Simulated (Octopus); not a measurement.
Write the native input for Octopus 16.4 that does the following.

* Task: single point
* Functional: PBE
* Potentials or basis: pseudodojo_pbe (PseudoDojo 0.5, PBE)
* Grid spacing: 0.132 Å
* k mesh: 11 × 11 × 11
* Occupations: fermi-dirac, width 0.05 eV
* Spin: no spin polarisation
* Eigensolver: chebyshev_filter
* k-point symmetries used: yes
* ConvRelDens: 3e-07
* ExtraStates: 7
* DerivativesOrder: 8

The system is CaO2.

```
CELL_PARAMETERS angstrom
-1.64012 1.64012 3.35757
1.64012 -1.64012 3.35757
1.64012 1.64012 -3.35757
ATOMIC_POSITIONS crystal
Ca 0.50000 0.50000 0.00000
O 0.11205 0.11205 0.00000
O 0.88795 0.88795 0.00000
```

The cell comes from a database or a generator and needn't be the stable form of this composition.

These files were run (other wordings do the same):

inp

```
CalculationMode = gs
UnitsOutput = eV_Angstrom
PeriodicDimensions = 3
ExperimentalFeatures = yes
PseudopotentialSet = pseudodojo_pbe
%LatticeParameters
 1*angstrom | 1*angstrom | 1*angstrom
%
%LatticeVectors
 -1.6401221511 | 1.6401221511 | 3.35756846
 1.6401221511 | -1.6401221511 | 3.35756846
 1.6401221511 | 1.6401221511 | -3.35756846
%
%ReducedCoordinates
 "Ca" | 0.5 | 0.5 | 0
 "O" | 0.11204902 | 0.11204902 | 0
 "O" | 0.88795098 | 0.88795098 | 0
%
%Spacing
 0.13164005*angstrom | 0.13164005*angstrom | 0.13164005*angstrom
%
DerivativesOrder = 8
%KPointsGrid
 11 | 11 | 11
%
KPointsUseSymmetries = yes
XCFunctional = gga_x_pbe + gga_c_pbe
SmearingFunction = fermi_dirac
Smearing = 0.05*eV
ExtraStates = 7
Eigensolver = chebyshev_filter
ConvRelDens = 3e-7
MaximumIter = 120
```

Potentials or basis: pseudodojo_pbe (PseudoDojo 0.5, PBE).

Command:

```console
$ OMP_NUM_THREADS=1 octopus > out.log
```

It gave:

| Item | Value |
| --- | --- |
| Largest force | 0.042 eV/Å |
| Band gap on the k mesh | 2.89 eV, indirect (least direct gap 3.05 eV) |

Caveat: an odd mesh through Γ misses points on the zone boundary, where band edges often lie.

Wall time 31 min on 1 thread of Arm Neoverse V1 (shared host), peak memory 3.5 GiB.
